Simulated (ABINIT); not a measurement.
Crystal: LaN.

```
La N
1.0
     4.45848    0.00000    0.00000
     0.00000    4.45848    0.00000
     0.00000    0.00000    3.75611
La N
2 2
Direct
  0.00000 0.50000 0.73851
  0.50000 0.00000 0.26149
  0.00000 0.00000 0.00000
  0.50000 0.50000 0.00000
```

The cell comes from a database or a generator and needn't be the stable form of this composition.

* Program: ABINIT 10.8.3 (patched build)
* Task: relaxation of cell and atoms
* Functional: PBE
* Dispersion: D3
* Potentials or basis: JTH PAW PBE v2.0
* Cutoff: 707 eV
* k mesh: 4 × 4 × 5
* Occupations: fermi-dirac, width 0.05 eV
* Spin: no spin polarisation

At the start: pressure -1.7 GPa; volume 18.67 Å³/atom.

Task: How do energy, volume and symmetry change on relaxing?

Result: Over 11 steps the energy falls by 5.5 meV/atom and the volume is 17.85 Å³/atom (-4.4 %); space group P4/nmm (No. 129, to 0.05 Å).

The path:
| step | energy change (eV) | largest force (eV/Å) | pressure (GPa) | volume (Å³) |
| --- | --- | --- | --- | --- |
| 1 | 0.0000 | 0.0216 | -1.68 | 74.66 |
| 2 | -0.0036 | 0.0802 | -1.16 | 74.28 |
| 3 | -0.0085 | 0.2123 | 0.11 | 73.29 |
| 4 | -0.0099 | 0.2198 | 0.30 | 73.04 |
| 5 | -0.0184 | 0.1719 | 0.95 | 71.52 |
| 6 | -0.0212 | 0.0784 | 0.69 | 71.15 |
| 7 | -0.0221 | 0.0010 | 0.11 | 71.33 |
| 8 | -0.0221 | 0.0081 | 0.00 | 71.39 |
| 9 | -0.0222 | 0.0074 | -0.01 | 71.41 |
| 10 | -0.0221 | 0.0027 | -0.02 | 71.42 |
| 11 | -0.0221 | 0.0005 | -0.01 | 71.41 |

Final structure:
```yaml
crystal:
  lattice:
    - [4.43104, 0.00000, 0.00000]
    - [0.00000, 4.43104, 0.00000]
    - [0.00000, 0.00000, 3.63717]
  atoms:
    - { symbol: La, position: [0.00000, 0.50000, 0.72508] }
    - { symbol: La, position: [0.50000, 0.00000, 0.27492] }
    - { symbol: N, position: [0.00000, 0.00000, 0.00000] }
    - { symbol: N, position: [0.50000, 0.50000, 0.00000] }
```

Timing: the PBE+D3 cell relaxation behind this (4 atoms in its input) needed 9 min on one thread of Intel Xeon Platinum 8488C (Sapphire Rapids). Launch command: `abinit run.abi > log 2>&1`. The host was shared with other jobs.
